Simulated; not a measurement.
## GeAs under changes of volume

One of the cells (21.107 Å³/atom); the others are scaled copies at fixed shape and fractional positions:

```
As Ge
1.0
    -1.86660    1.86660    3.02904
     1.86660   -1.86660    3.02904
     1.86660    1.86660   -3.02904
As Ge
1 1
Direct
  0.41595 0.41595 0.00000
  0.99805 0.99805 0.00000
```

Measurements of this composition are mostly on another form, of space group No. 12.

* Program: an electronic-structure code
* Functional: revPBE
* Potentials or basis: all-electron LAPW, scalar-relativistic
* Cutoff: 287 eV (chosen from the basis error)
* Basis error allowed: 0.001 eV/atom
* k mesh: 10 × 10 × 10
* Occupations: fermi-dirac, width 0.01 eV
* Spin: no spin polarisation

| volume (Å³/atom) | energy over the lowest point (meV/atom) | pressure (GPa) | largest force (eV/Å) |
| --- | --- | --- | --- |
| 19.841 | ? | ? | ? |
| 20.263 | 14.51 | 4.2 | 0.087 |
| 20.685 | 5.65 | 2.5 | 0.040 |
| 21.107 | 0.96 | 1.1 | 0.006 |
| 21.530 | 0.00 | -0.3 | 0.049 |
| 21.952 | 2.35 | -1.5 | 0.090 |
| 22.374 | 7.62 | -2.5 | 0.131 |

Problem. What does the run at 19.841 Å³/atom give?

Solution. Energy over the lowest point 28.02 meV/atom; pressure 6.1 GPa; largest force 0.140 eV/Å.

Worked out: A Birch-Murnaghan fit of order 3 (a polynomial in V^(-2/3)) to the other rows has its minimum at 21.43 Å³/atom with B0 = V·E''(V) = 65 GPa and B' = 5.0 at fixed shape and positions, which overstates the stiffness. It gives 28.09 meV/atom at 19.841 Å³/atom, against the run's 28.02, and -dE/dV = 6.1 GPa, against 6.1.

Energies are extrapolated to zero smearing.

Run times: 7 timed runs behind this (revPBE single point; inputs of 2 atoms) took 27 to 35 s of wall time each (median 30 s), on one thread of Intel Xeon 6975P-C (Granite Rapids). Launch command: `dft run input.yaml --threads 1 --pin off --max-ram 2560MiB --backend cpu --events-out ev --progress --plain --runs-dir out`. The hosts were shared, so the times are rough. The program was a development build.
